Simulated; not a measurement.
# Ta2O5 (P2/m): notebook

Runs on Ta2O5. Level: PBE+U. Tasks: density of states.

All numbers are computed with an electronic-structure code; they aren't measurements. Logs are shortened: lines on timing, memory, paths and dates and some standing lists are left out, and cuts for length are marked.

### Step 1. The structure

It takes space group P2/m (No. 10, monoclinic). The conventional cell has a = 3.841 Å, b = 3.863 Å, c = 6.778 Å, α = 90.00°, β = 105.57°, γ = 90.00°. Ta (site symmetry m) has 5 O at 1.90 to 2.00 Å as nearest neighbours. O (site symmetry 2/m) is surrounded by 2 Ta at 1.90 Å. O (site symmetry m) has 3 Ta at 1.98 to 2.21 Å as nearest neighbours. Around O (site symmetry m) lie 2 Ta at 1.93 Å.

The cell comes from a database or a generator and needn't be the stable form of this composition.

### Step 2. Density of states, PBE+U

input.yaml

```yaml
crystal:
  lattice:
    - [3.8414080139, 0.0, 0.0]
    - [0.0, 3.86271575, 0.0]
    - [-1.8189421445, 0.0, 6.5289594201]
  atoms:
    - { symbol: Ta, position: [0.35046927, 0.0, 0.20868547] }
    - { symbol: Ta, position: [0.64953073, 0.0, 0.79131453] }
    - { symbol: O, position: [0.5, 0.0, 0.5] }
    - { symbol: O, position: [0.81023943, 0.0, 0.12937875] }
    - { symbol: O, position: [0.18976057, 0.0, 0.87062125] }
    - { symbol: O, position: [0.3378757, 0.5, 0.20167071] }
    - { symbol: O, position: [0.6621243, 0.5, 0.79832929] }
hamiltonian:
  xc: pbe
  pseudopotentials: { kind: paw }
  hubbard: { sites: [{ species: Ta, l: d, u_eff: 3.0 }] }
kpoints:
  mp_grid: { grid: [5, 5, 3] }
scf:
  occupations: { method: fermi_dirac, width: 0.05 }
  n_extra_bands: 17
output:
  forces: true
  stress: true
  eigenvalues: true
  dos: { projected: false, de: 0.05, nscf_kmesh: { grid: [8, 8, 5] } }
  write_density: true
  write_potential: true
  elf: true
  volumetric_format: npy
```

Potentials or basis: built-in PAW.

Command:

```
> dft run input.yaml --threads 4 --pin off --max-ram 11264MiB --backend cpu --events-out ev --progress --plain --runs-dir out
```

The program printed:

```text
Warning: RAYON_NUM_THREADS=4 ignored (pool sized by the plan → 4); use --threads N
Ta: projections on atomic orbitals take those of the free atom [Kr 4d10 4f14] 5s2 5p6 5d3 6s2, of charge +0.00 (hamiltonian.pseudopotentials.projection_atoms); the dataset's partial waves leave at most 6.0e-5 of an orbital's norm unspanned inside its sphere
O: projections on atomic orbitals take those of the free atom [He] 2s2 2p4, of charge +0.00 (hamiltonian.pseudopotentials.projection_atoms); the dataset's partial waves leave at most 1.9e-8 of an orbital's norm unspanned inside its sphere
scf.n_extra_bands = 17 over 28 filled bands (N_el = 56.0): the run solves 45 bands
Engine: dft, aarch64-unknown-linux-gnu
Pseudopotentials: kind: paw
Pseudopotential: Ta, paw, valence charge 13, recommended cutoff 420 eV (normal), Ta.paw
Pseudopotential: O, paw, valence charge 6, recommended cutoff 420 eV (normal), O.paw
Functional definition: PBE
  parameter kappa = 0.804
  parameter beta = 0.06672455060314922
  exchange = pbe_x(kappa = kappa, mu = beta*pi^2/3)
  correlation = pbe_c(beta = beta)
Crystal: 7 atoms, lattice volume = 96.878 Å³
Basis set: ecut = 420 eV, 1913 PW (Γ), exchange–correlation on 54×54×96 points (8 copies of the dense FFT grid, shifted against one another)
Bands: 45, of which v1, the nominal top of the filled ones, is band 28 counted from 1 (27 counted from 0)
Symmetry: 4 space group operations
Space group: P2/m (ITA 10), of the structure as read, at distance tolerance 4.6e-5 Å
k-points: 24 of 75
Non-local potential: Ta, projectors of the file, l = 0: 3, l = 1: 2, l = 2: 2, l = 3: 1
Non-local potential: O, projectors of the file, l = 0: 2, l = 1: 2, l = 2: 1
PAW form: soft (Blöchl's): semilocal exchange-correlation on the pseudo side does not see the compensation charge
PAW one-centre angular grid: Ta, 590 points (default); XC on 64 Gauss nodes
PAW one-centre angular grid: O, 110 points (default); XC on 64 Gauss nodes
Initial density: superposition of atomic densities (chi_scale 0.1, normalization cell, long waves of neutral atoms under a Hubbard term (reshape's long-wave potential 0.02 eV rms, cloud 2.36 Å wide))
Initial wavefunctions: pseudopotential atomic-orbital guess
Functional: x = pbe(κ = 0.804, μ = 0.2195149727645171), c = pbe(β = 0.06672455060314922)
SCF iter   1: F=—  HF=-22704.536111 eV  |F-HF|=—  |Δ(HF+E_count)|=         —  Δρ=8.45e-2  dr2=6.58e0  ethr=3.10e-3  ⟨swp⟩=6.0  Hψ=4557  notcnv=0  defer=59
preconditioner: auto → Resta (q_TF=auto, 2.490 Å⁻¹)  ε∞=3.2  [insulator: Δε(μ)=3.666 eV  Ē_g=15.965 eV  σ=0.050 eV  W_gap=1.00  n_scr=26 (ndim 8)  ℏωp=23.9 eV  f_vac=0.086  D(μ)=0.00/eV (n_scr^D=0)  ε∞_Penn≈3.2]
SCF iter   2: F=—  HF=-22703.257180 eV  |F-HF|=—  |Δ(HF+E_count)|=    1.28e0  Δρ=4.31e-2  dr2=9.50e-1  ethr=3.10e-3  ⟨swp⟩=2.1  Hψ=1914  notcnv=0  defer=247
SCF iter   3: F=—  HF=-22703.166714 eV  |F-HF|=—  |Δ(HF+E_count)|=   9.05e-2  Δρ=1.96e-2  dr2=2.95e-1  ethr=1.70e-3  ⟨swp⟩=2.0  Hψ=1335  notcnv=0  defer=247
SCF iter   4: F=—  HF=-22703.162909 eV  |F-HF|=—  |Δ(HF+E_count)|=   3.81e-3  Δρ=5.05e-3  dr2=2.29e-2  ethr=5.27e-4  ⟨swp⟩=3.2  Hψ=2001  notcnv=0  defer=235
SCF iter   5: F=—  HF=-22703.163944 eV  |F-HF|=—  |Δ(HF+E_count)|=   1.04e-3  Δρ=2.08e-3  dr2=4.39e-3  ethr=4.09e-5  ⟨swp⟩=2.0  Hψ=1479  notcnv=0  defer=235
SCF iter   6: F=—  HF=-22703.167241 eV  |F-HF|=—  |Δ(HF+E_count)|=   3.30e-3  Δρ=5.79e-4  dr2=5.20e-4  ethr=7.83e-6  ⟨swp⟩=2.0  Hψ=1263  notcnv=0  defer=235
SCF iter   7: F=—  HF=-22703.168028 eV  |F-HF|=—  |Δ(HF+E_count)|=   7.87e-4  Δρ=1.16e-4  dr2=2.27e-5  ethr=9.28e-7  ⟨swp⟩=2.0  Hψ=1243  notcnv=0  defer=235
SCF iter   8: F=—  HF=-22703.168081 eV  |F-HF|=—  |Δ(HF+E_count)|=   5.28e-5  Δρ=1.20e-4  dr2=1.20e-5  ethr=4.05e-8  ⟨swp⟩=2.1  Hψ=1413  notcnv=0  defer=235
SCF iter   9: F=—  HF=-22703.168079 eV  |F-HF|=—  |Δ(HF+E_count)|=   1.81e-6  Δρ=1.80e-5  dr2=2.12e-7  ethr=2.15e-8  ⟨swp⟩=2.0  Hψ=1292  notcnv=0  defer=235
SCF iter  10: F=-22703.168080 eV  HF=-22703.168080 eV  |F-HF|=4.90e-8  |Δ(HF+E_count)|=   6.76e-7  Δρ=4.38e-6  dr2=1.53e-8  ethr=1.79e-10  ⟨swp⟩=16.4  Hψ=8017  notcnv=0
SCF 1 converged in 10 iterations: F = -22703.168080 eV  dr2 = 1.53e-8
NSCF: frozen V_eff on 105 k-points
SCF converged after 10 iterations
Free energy (F): -22703.168080 eV
Harris-Foulkes:  -22703.168080 eV  (|F-HF|=4.90e-8)
Internal energy: -22703.168080 eV  (E = F + TS)
E sigma→0 (E₀):  -22703.168080 eV
Fermi energy:    8.580565 eV
--- Per-component energies (eV) ---
  E_band       = -544.024594
  E_kinetic    = 1602.657466
  E_local      = -4421.821755  (includes V_loc(G=0)·N_el)
  E_nonlocal   = 268.106354
  E_hartree    = 1642.308275
  E_xc         = -803.313958
  E_vxc        = -875.197360  (∫ρ·V_xc dr)
  E_hubbard    = 5.914568  (on-site DFT+U / exact-exchange correction)
  E_vhub       = 3.590111  (the Hubbard potential's part of the band-sum identity)
  E_paw        = -17585.000061  (= ΣΔE_a)
  E_vpaw       = -405.988942  (= ΣTr[D̂ρ^β])
  E_aug_tail   = 0.012503  (compensation charges beyond the density's cutoff)
  E_ewald      = -3412.031471
  E_smearing   = -0.000000  (= −TS)
  E_closure    = 0.000000  (closes the sum)
  Σ components = -22703.168080   (vs F -22703.168080, Δ=0.00e0)
--- Forces (eV/Å), atoms counted from 1 ---
  atom   1  Ta     0.00183575    -0.00000000    -0.00809666
  atom   2  Ta    -0.00183575     0.00000000     0.00809666
  atom   3  O      0.00000000     0.00000000    -0.00000000
  atom   4  O      0.01849124    -0.00000000    -0.03029167
  atom   5  O     -0.01849124     0.00000000     0.03029167
  atom   6  O      0.00418398     0.00000000     0.01715635
  atom   7  O     -0.00418398    -0.00000000    -0.01715635
  max |Σ_I F_I| component: 3.47e-18 eV/Å
--- Stress (GPa, compression-positive) ---
        5.937563       0.000000      -0.021916
        0.000000       5.519184       0.000000
       -0.021916       0.000000       5.160734
  P = ⅓ Tr σ = 5.5392 GPa (55.392 kbar)
--- Band table (eV; the first three rows and the last of 24) ---
  k-point 0: bands = ["-61.0352", "-61.0248", "-27.7772", "-27.6053", "-27.5498", "-27.5414", "-27.4113", "-27.3916", "-11.2419", "-10.3595", "-9.7156", "-9.6293", "-9.6183", "2.1809", "2.2287", "2.4045", "4.0894", "4.2200", "4.7206", "4.8055", "5.1228", "5.4718", "5.7904", "6.2335", "6.3075", "6.4720", "6.6205", "6.6799", "9.9548", "10.3344", "10.4736", "11.9250", "11.9419", "12.5214", "13.4886", "14.6262", "14.7182", "15.4100", "15.6500", "17.6776", "18.2737", "20.2284", "21.7385", "21.9378", "22.4134"]
  k-point 1: bands = ["-61.0348", "-61.0264", "-27.7305", "-27.6079", "-27.5915", "-27.5459", "-27.4090", "-27.3939", "-11.1155", "-10.3659", "-9.9242", "-9.6637", "-9.5151", "1.4336", "2.2897", "3.3490", "4.1458", "4.4864", "4.5307", "4.6667", "4.9618", "5.5433", "5.9673", "6.2942", "6.3130", "6.3458", "6.5030", "6.5848", "9.9262", "10.3654", "10.4054", "11.8935", "12.0929", "13.1369", "13.3780", "13.8167", "14.8872", "15.0207", "15.7685", "17.1547", "19.4722", "20.5448", "21.2546", "21.5615", "22.1388"]
  k-point 2: bands = ["-61.0344", "-61.0254", "-27.7752", "-27.6036", "-27.5482", "-27.5398", "-27.4510", "-27.4303", "-11.1747", "-10.3329", "-9.6739", "-9.2825", "-9.1997", "2.1955", "2.2612", "2.4372", "3.3360", "3.9554", "4.2285", "4.2498", "4.8169", "5.1192", "5.3950", "5.5742", "5.6088", "6.0303", "6.0986", "6.4672", "11.0191", "11.3872", "11.4652", "11.9934", "12.3868", "12.9547", "13.5013", "14.8083", "15.4200", "16.0220", "17.1342", "18.0201", "18.4161", "19.3987", "21.8346", "22.1885", "22.8876"]
  k-point 23: bands = ["-61.0297", "-61.0279", "-27.7640", "-27.7211", "-27.6068", "-27.5516", "-27.5037", "-27.4955", "-10.2431", "-9.7533", "-9.5155", "-8.4483", "-8.3986", "1.1084", "1.9483", "2.0066", "2.1608", "2.3124", "2.5619", "2.8423", "3.1626", "3.7086", "4.4372", "5.0563", "5.2539", "6.5152", "7.0541", "7.1801", "10.8425", "12.4811", "12.8370", "13.2477", "13.5699", "13.8552", "14.6266", "15.4074", "16.3030", "17.4266", "18.8968", "19.0308", "19.3267", "19.3574", "20.2849", "21.0021", "21.8676"]
Occupation matrices written to <dir>
```

rho_z.tsv:

```text
# z_ang	rho[e/angstrom^3]
# format = dft-planar-average/11
# lattice	3.841408014	0.000000000	0.000000000
# lattice	0.000000000	3.862715750	0.000000000
# lattice	-1.818942145	0.000000000	6.528959420
# sites	7
# site	73	0.966708666	0.000000000	1.362498965
# site	73	1.055757203	0.000000000	5.166460455
# site	8	1.011232935	0.000000000	3.264479710
# site	8	2.877127779	0.000000000	0.844708609
# site	8	-0.854661909	0.000000000	5.684250812
# site	8	0.931091068	1.931357875	1.316699882
# site	8	1.091374801	1.931357875	5.212259538
0.000000	1.745109e-1
0.141200	1.925355e-1
0.282400	2.512505e-1
0.423600	3.629206e-1
0.564800	5.337795e-1
0.706000	7.492986e-1
0.847200	9.796293e-1
0.988400	1.180457e0
1.129600	1.299630e0
1.270800	1.314762e0
1.412000	1.245155e0
1.553200	1.113521e0
1.694400	9.253108e-1
1.835600	6.990544e-1
1.976800	4.791143e-1
2.118000	3.052634e-1
2.259200	1.939241e-1
2.400400	1.416793e-1
2.541600	1.330044e-1
2.682800	1.536541e-1
2.824000	2.025185e-1
2.965200	2.804741e-1
3.106400	3.709572e-1
3.247600	4.429068e-1
3.388800	4.699965e-1
3.530000	4.429068e-1
3.671200	3.709572e-1
3.812400	2.804741e-1
3.953600	2.025185e-1
4.094800	1.536541e-1
4.236000	1.330044e-1
4.377200	1.416793e-1
4.518400	1.939241e-1
4.659600	3.052634e-1
4.800800	4.791143e-1
4.942000	6.990544e-1
5.083200	9.253108e-1
5.224400	1.113521e0
5.365600	1.245155e0
5.506800	1.314762e0
5.648000	1.299630e0
5.789200	1.180457e0
5.930400	9.796293e-1
6.071600	7.492986e-1
6.212800	5.337795e-1
6.354000	3.629206e-1
6.495200	2.512505e-1
6.636400	1.925355e-1
```

Run time: 4.6 s. Hardware: 4 threads of Arm Neoverse V2, shared host; peak memory 0.66 GiB.

What came out:

- Free energy: -22703.1681 eV
- Pressure: 5.5 GPa
- Largest force: 0.035 eV/Å
- Band gap on the k mesh: 2.75 eV, indirect (least direct gap 3.27 eV)

Forces on the atoms (eV/Å):
```
Ta   0.002  0.000 -0.008
Ta  -0.002  0.000  0.008
O    0.000  0.000  0.000
O    0.018  0.000 -0.030
O   -0.018  0.000  0.030
O    0.004  0.000  0.017
O   -0.004  0.000 -0.017
```

States per cell in windows of 1 eV (zero at the valence-band top; states under -8 eV left out):
```csv
from (eV),total
-8.0,0.00
-7.0,0.22
-6.0,4.03
-5.0,4.26
-4.0,5.36
-3.0,6.09
-2.0,4.62
-1.0,5.31
0.0,0.13
1.0,0.00
2.0,0.04
3.0,2.45
4.0,2.83
5.0,5.00
6.0,2.85
7.0,2.04
```

Eigenvalues of the final occupation matrices:
```tsv
site	spin	trace	eigenvalues
site 1	1	1.37	0.21 0.25 0.26 0.31 0.34
site 2	1	1.37	0.21 0.25 0.26 0.31 0.34
```

Caveat: odd divisions of the mesh miss points on the zone boundary, where band edges often lie, so the gap on the mesh can be too wide; the pressure holds a Pulay correction of +0.6 GPa for the finite cutoff; spin-orbit coupling is left out, which moves the levels of the heavy elements; the density of states is complete only up to the lowest level of the last band computed.

### Step 3. Density of states, PBE+U

Changes to input.yaml since step 2:

```diff
@@ -16,3 +16,3 @@
   pseudopotentials: { kind: paw }
-  hubbard: { sites: [{ species: Ta, l: d, u_eff: 3.0 }] }
+  hubbard: { sites: [{ species: Ta, l: d, u_eff: 4.0 }] }
 kpoints:
```

Potentials or basis: built-in PAW.

Command:

```
> dft run input.yaml --threads 4 --pin off --max-ram 11264MiB --backend cpu --events-out ev --progress --plain --runs-dir out
```

The program printed:

```text
Warning: RAYON_NUM_THREADS=4 ignored (pool sized by the plan → 4); use --threads N
Ta: projections on atomic orbitals take those of the free atom [Kr 4d10 4f14] 5s2 5p6 5d3 6s2, of charge +0.00 (hamiltonian.pseudopotentials.projection_atoms); the dataset's partial waves leave at most 6.0e-5 of an orbital's norm unspanned inside its sphere
O: projections on atomic orbitals take those of the free atom [He] 2s2 2p4, of charge +0.00 (hamiltonian.pseudopotentials.projection_atoms); the dataset's partial waves leave at most 1.9e-8 of an orbital's norm unspanned inside its sphere
scf.n_extra_bands = 17 over 28 filled bands (N_el = 56.0): the run solves 45 bands
[... 7 set-up lines as earlier in the session ...]
[... 59 lines left out ...]
  atom   6  O      0.00732388     0.00000000     0.01600185
  atom   7  O     -0.00732388    -0.00000000    -0.01600185
  max |Σ_I F_I| component: 0.00e0 eV/Å
--- Stress (GPa, compression-positive) ---
        6.713308       0.000000      -0.030503
        0.000000       5.872549       0.000000
       -0.030503       0.000000       5.583475
  P = ⅓ Tr σ = 6.0564 GPa (60.564 kbar)
--- Band table (eV; the first three rows and the last of 24) ---
  k-point 0: bands = ["-61.1644", "-61.1532", "-27.8893", "-27.7218", "-27.6667", "-27.6571", "-27.5233", "-27.5037", "-11.1986", "-10.2853", "-9.6392", "-9.5401", "-9.5315", "2.2230", "2.2803", "2.4868", "4.1664", "4.3222", "4.7927", "4.8496", "5.1683", "5.5144", "5.8520", "6.2998", "6.3545", "6.5380", "6.6704", "6.7448", "10.1589", "10.5360", "10.6695", "12.0795", "12.1168", "12.5476", "13.6730", "14.6929", "14.7581", "15.4753", "15.7040", "17.7110", "18.2813", "20.2337", "21.7535", "21.9493", "22.4332"]
  k-point 1: bands = ["-61.1639", "-61.1553", "-27.8435", "-27.7243", "-27.7060", "-27.6628", "-27.5209", "-27.5060", "-11.0725", "-10.2933", "-9.8534", "-9.5738", "-9.4256", "1.5027", "2.3820", "3.3825", "4.2101", "4.5274", "4.6046", "4.7516", "5.0141", "5.5915", "6.0286", "6.3579", "6.3611", "6.4121", "6.5538", "6.6519", "10.1308", "10.5653", "10.5879", "12.0942", "12.2512", "13.1748", "13.5489", "13.8652", "14.9345", "15.0633", "15.8076", "17.2079", "19.4981", "20.5615", "21.2749", "21.5549", "22.1553"]
  k-point 2: bands = ["-61.1634", "-61.1540", "-27.8873", "-27.7201", "-27.6651", "-27.6555", "-27.5618", "-27.5414", "-11.1274", "-10.2580", "-9.5994", "-9.2009", "-9.1213", "2.2396", "2.3165", "2.5201", "3.4200", "4.0194", "4.2872", "4.3334", "4.8619", "5.1733", "5.4569", "5.6390", "5.6978", "6.1108", "6.1805", "6.5328", "11.1895", "11.5587", "11.6328", "12.1697", "12.5110", "12.9833", "13.6856", "14.8803", "15.4867", "16.0703", "17.1848", "18.0612", "18.4272", "19.4118", "21.8512", "22.2135", "22.8941"]
  k-point 23: bands = ["-61.1584", "-61.1569", "-27.8765", "-27.8348", "-27.7218", "-27.6672", "-27.6132", "-27.6053", "-10.1791", "-9.6946", "-9.4570", "-8.3866", "-8.3377", "1.1569", "2.0038", "2.0618", "2.1953", "2.3798", "2.6802", "2.9594", "3.2440", "3.8186", "4.5091", "5.1439", "5.3343", "6.5872", "7.1185", "7.2471", "11.0409", "12.6408", "12.9813", "13.3650", "13.6831", "13.9517", "14.7088", "15.4782", "16.3370", "17.4570", "18.9357", "19.0564", "19.3456", "19.4039", "20.3120", "21.0420", "21.8945"]
Occupation matrices written to <dir>
```

dos.tsv:

```text
# E-E_F[eV]	g_bin_mean(E)[states/eV]	N(E)
# format = dft-dos/2
# fermi_ev = 8.747863
# fermi_mp_grid = 8 8 5
# fermi_mp_shift = 0 0 0
# nscf_kmesh_grid = 8 8 5
# nscf_kmesh_shift = 0 0 0
# g_bin_mean(E): the states in a bin one row spacing wide, centred on E, divided by that spacing. States that the method places at a single energy (under output.dos.method: tetrahedron, those of a tetrahedron whose four corners have one energy) are counted whole in the row whose bin holds that energy (on the edge of two bins, in the lower row). The sum of g_bin_mean over a run of rows, times the row spacing, is the number of states from half a spacing under the first of them to half a spacing over the last (a plain sum, not the trapezoid rule).
-70.412245	0.000000e0	0.000000e0
-70.362245	0.000000e0	0.000000e0
-70.312245	0.000000e0	0.000000e0
-70.262245	0.000000e0	0.000000e0
-70.212245	0.000000e0	0.000000e0
-70.162245	0.000000e0	0.000000e0
[... 1697 lines left out ...]
14.737755	0.000000e0	9.000000e1
14.787755	0.000000e0	9.000000e1
```

rho_z.tsv:

```text
# z_ang	rho[e/angstrom^3]
# format = dft-planar-average/11
# lattice	3.841408014	0.000000000	0.000000000
# lattice	0.000000000	3.862715750	0.000000000
# lattice	-1.818942145	0.000000000	6.528959420
# sites	7
# site	73	0.966708666	0.000000000	1.362498965
# site	73	1.055757203	0.000000000	5.166460455
# site	8	1.011232935	0.000000000	3.264479710
# site	8	2.877127779	0.000000000	0.844708609
# site	8	-0.854661909	0.000000000	5.684250812
# site	8	0.931091068	1.931357875	1.316699882
# site	8	1.091374801	1.931357875	5.212259538
0.000000	1.746763e-1
0.141200	1.926924e-1
0.282400	2.513771e-1
0.423600	3.629948e-1
0.564800	5.337950e-1
0.706000	7.492900e-1
0.847200	9.796671e-1
0.988400	1.180593e0
1.129600	1.299835e0
1.270800	1.314943e0
1.412000	1.245264e0
1.553200	1.113500e0
1.694400	9.250029e-1
1.835600	6.983957e-1
1.976800	4.782734e-1
2.118000	3.044804e-1
2.259200	1.933420e-1
2.400400	1.413305e-1
2.541600	1.328711e-1
2.682800	1.537042e-1
2.824000	2.027196e-1
2.965200	2.808089e-1
3.106400	3.715012e-1
3.247600	4.437944e-1
3.388800	4.710836e-1
3.530000	4.437944e-1
3.671200	3.715012e-1
3.812400	2.808089e-1
3.953600	2.027196e-1
4.094800	1.537042e-1
4.236000	1.328711e-1
4.377200	1.413305e-1
4.518400	1.933420e-1
4.659600	3.044804e-1
4.800800	4.782734e-1
4.942000	6.983957e-1
5.083200	9.250029e-1
5.224400	1.113500e0
5.365600	1.245264e0
5.506800	1.314943e0
5.648000	1.299835e0
5.789200	1.180593e0
5.930400	9.796671e-1
6.071600	7.492900e-1
6.212800	5.337950e-1
6.354000	3.629948e-1
6.495200	2.513771e-1
6.636400	1.926924e-1
```

Wall time 4.7 s (4 threads of Arm Neoverse V2, shared host); peak memory 0.66 GiB.

Results:

- Free energy: -22701.2075 eV
- Pressure: 6.1 GPa
- Largest force: 0.067 eV/Å
- Band gap on the k mesh: 2.88 eV, indirect (least direct gap 3.41 eV)

Forces in eV/Å, atoms in the order of the input:
```
Ta  -0.010  0.000 -0.010
Ta   0.010  0.000  0.010
O    0.000  0.000  0.000
O    0.024  0.000 -0.062
O   -0.024  0.000  0.062
O    0.007  0.000  0.016
O   -0.007  0.000 -0.016
```

States per cell in windows of 1 eV (zero at the valence-band top; states under -8 eV left out):
| from (eV) | total |
| --- | --- |
| -8.0 | 0.00 |
| -7.0 | 0.28 |
| -6.0 | 4.00 |
| -5.0 | 4.18 |
| -4.0 | 5.36 |
| -3.0 | 6.18 |
| -2.0 | 4.63 |
| -1.0 | 5.25 |
| 0.0 | 0.12 |
| 1.0 | 0.00 |
| 2.0 | 0.00 |
| 3.0 | 2.24 |
| 4.0 | 2.76 |
| 5.0 | 5.13 |
| 6.0 | 3.02 |
| 7.0 | 2.07 |

Eigenvalues of the final occupation matrices:
```
  site  spin  trace               eigenvalues
site 1     1   1.35  0.21 0.25 0.25 0.31 0.34
site 2     1   1.35  0.21 0.25 0.25 0.31 0.34
```

Caveat: odd divisions of the mesh miss points on the zone boundary, where band edges often lie, so the gap on the mesh can be too wide; the pressure holds a Pulay correction of +0.6 GPa for the finite cutoff; spin-orbit coupling is left out, which moves the levels of the heavy elements; the density of states is complete only up to the lowest level of the last band computed. A k mesh can miss the band edges.
